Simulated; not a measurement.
# Which magnetic order does MnRh (P4/mmm) prefer in this cell?

```yaml
crystal:
  lattice:
    - [2.77893, -2.77893, 0.00000]
    - [2.77893, 2.77893, 0.00000]
    - [2.77893, 0.00000, 3.56000]
  atoms:
    - { symbol: Mn, position: [0.00000, 0.00000, 0.00000] }
    - { symbol: Mn, position: [0.50000, 0.50000, 0.00000] }
    - { symbol: Rh, position: [0.75000, 0.25000, 0.50000] }
    - { symbol: Rh, position: [0.25000, 0.75000, 0.50000] }
```

The source of the geometry is a structure as deposited in COD, repeated to hold the magnetic orders; atoms and cell stay fixed.

Functional, mesh and filling: PBE, 9×9×9 k mesh, Fermi–Dirac smearing of 0.05 eV. PAW means the program on its default frozen-core files; AE-PAW is all-electron PAW on datasets made for the crystal. Site moments are integrated in spheres about the atoms, whose radii differ between the methods. Start moments of the first PAW run (μB): Mn1 4, Mn2 4.

Energies count from the run that starts all moments parallel. Patterns list the atoms that start with 0.5 μB or more.

```tsv
start	ΔF PAW (meV/atom)	ΔF AE-PAW (meV/atom)	largest moment, PAW (μB)	M, PAW (μB/cell)	order at the end, PAW	P, PAW (GPa)
Mn1↑, Mn2↑	0.0	0.0	?	6.76	kept	0.3
Mn1↑, Mn2↓	-84.0	-83.4	3.12	0.00	kept	-3.0
no spin polarisation	?	–	0.00	0.00	–	-20.2
```

**Question.** Fill in "ΔF PAW (meV/atom)" for the row "no spin polarisation".

**Answer.** +231.3.

**Question.** Fill in "largest moment, PAW (μB)" for the row "Mn1↑, Mn2↑".

**Answer.** 3.22.

**Question.** Map the PAW energies of the orders that kept their pattern on E = −Σ J s_i s_j over ordered pairs, with couplings only between Mn atoms 2.78 Å apart. What J follows?

**Answer.** Per Mn atom, ΔE = Σ J·(n_parallel state − n_order), where n is the mean of Σ s_i s_j over a shell: Mn1↑, Mn2↓ has ΔE = -167.9 meV and Δn = 8.0. This gives J(2.78 Å) = -20.99 meV, which fits exactly since there are as many orders as couplings. All other shells are lumped into these numbers, so they are effective couplings.

The lowest of these ends as follows. Site moments (μB): Mn1 3.12, Mn2 -3.12, Rh3 0.00, Rh4 0.00. Cell moment 0.00 μB. Orders of other supercells weren't tried and can lie lower.

The runs typed with the search for lower states off end where their start leads. None of this fixes the real material's magnetic order: only patterns that fit the cell were computed, at zero temperature, with a functional that can overstate moments.

Cost: 5 timed runs behind this (inputs of 4 atoms) needed 2.6 to 52 s of wall time each (median 19 s), on 2 threads of Intel Xeon Platinum 8488C (Sapphire Rapids). Launch command: `dft run input.yaml --threads 2 --pin off --max-ram 6144MiB --backend cpu --events-out ev --progress --plain --runs-dir out`. The hosts were shared, so the times are rough. The program was a development build.
